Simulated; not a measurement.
Crystal: Mo2C.

```xyz
3
Lattice="3.0560 0.0000 0.0000 -1.5280 2.6466 0.0000 0.0000 0.0000 4.6390" Properties=species:S:1:pos:R:3 pbc="T T T"
Mo    1.5280    0.8822    3.4803
Mo    0.0000    1.7644    1.1587
C     0.0000    0.0000    2.3195
```

The cell comes from a database or a generator and needn't be the stable form of this composition.

Base run:

| Item | Value |
| --- | --- |
| Program | unnamed code |
| Functional | r2SCAN |
| Potentials or basis | built-in PAW |
| Cutoff | 500 eV (not typed: the program's choice for these potentials) |
| k mesh | 10 × 10 × 6 |
| Occupations | fermi-dirac, width 0.05 eV |
| Spin | no spin polarisation |
| Hubbard terms | Mo d U = 5 eV |

Its results: band gap on the k mesh none (metal or under the smearing width); pressure 0.3 GPa; largest force 0.058 eV/Å.

Problem. The run is repeated on the same cell with these changes: hubbard terms from Mo d U = 5 eV to Mo d U = 2 eV. What comes out?

Solution. Band gap on the k mesh none (metal or under the smearing width); pressure -0.3 GPa; largest force 0.067 eV/Å.

Caveats: U without spin polarisation on a metal has little footing; the PAW data sets come from PBE, with cores solved anew for the run's functional, which leaves a small shift of forces and pressure; the U is typed as a test and isn't derived for this compound; the density of states is complete only up to the lowest level of the last band computed.

Run times: of two timed runs behind this (inputs of 3 atoms), the shorter took 11 s of wall time and the longer 12 s, on 2 threads of Arm Neoverse V1. Launch command: `dft run input.yaml --threads 2 --pin off --max-ram 5632MiB --backend cpu --events-out ev --progress --plain --runs-dir out`. The hosts were shared with other jobs. The program was a development build.
